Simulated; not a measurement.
# TiRu

```
CELL_PARAMETERS angstrom
3.06700 0.00000 0.00000
0.00000 3.06700 0.00000
0.00000 0.00000 3.06700
ATOMIC_POSITIONS crystal
Ti 0.50000 0.50000 0.50000
Ru 0.00000 0.00000 0.00000
```

Atom numbers follow the list: Ti1, Ru2.

The geometry is COD entry 1527977, unchecked; take it as a test cell.

Methods: DFT, PBEsol, all-electron LAPW, scalar-relativistic; DFT, PBEsol, PAW with the program's default frozen-core files, scalar-relativistic.

For LAPW: a Γ-centred 12×12×12 k mesh, Fermi–Dirac smearing of 0.05 eV, basis error target 0.5 meV/atom, no spin polarisation. PAW takes a cutoff of 420 eV at this cell (files made with PBE, cores remade for this functional). The runs share mesh, smearing and spin set-up. Values come from LAPW unless marked.

```json
{
  "Pressure at this cell": "-4.62 GPa",
  "Band gap": "none: bands cross the Fermi level, a metal",
  "Density of states at the Fermi level (0.2 eV bin)": "0.47 states/eV per cell",
  "Löwdin charges (with 0.20 e of the cell spilling out of the atomic basis, so their sizes and signs hang on that basis)": "Ti1 0.38, Ru2 -0.19 e",
  "Bader charges (from the PAW run)": "Ti1 +1.30, Ru2 -1.30 e",
  "Volume per atom": "97.3 bohr³"
}
```

Timing: of two timed runs behind this (inputs of 2 atoms), the shorter needed 14 s of wall time and the longer 32 s, on one thread of Arm Neoverse V2. Launch command: `dft run input.yaml --threads 1 --pin off --max-ram 3072MiB --backend cpu --events-out ev --progress --plain --runs-dir out`. The hosts were shared with other jobs. The program was a development build.
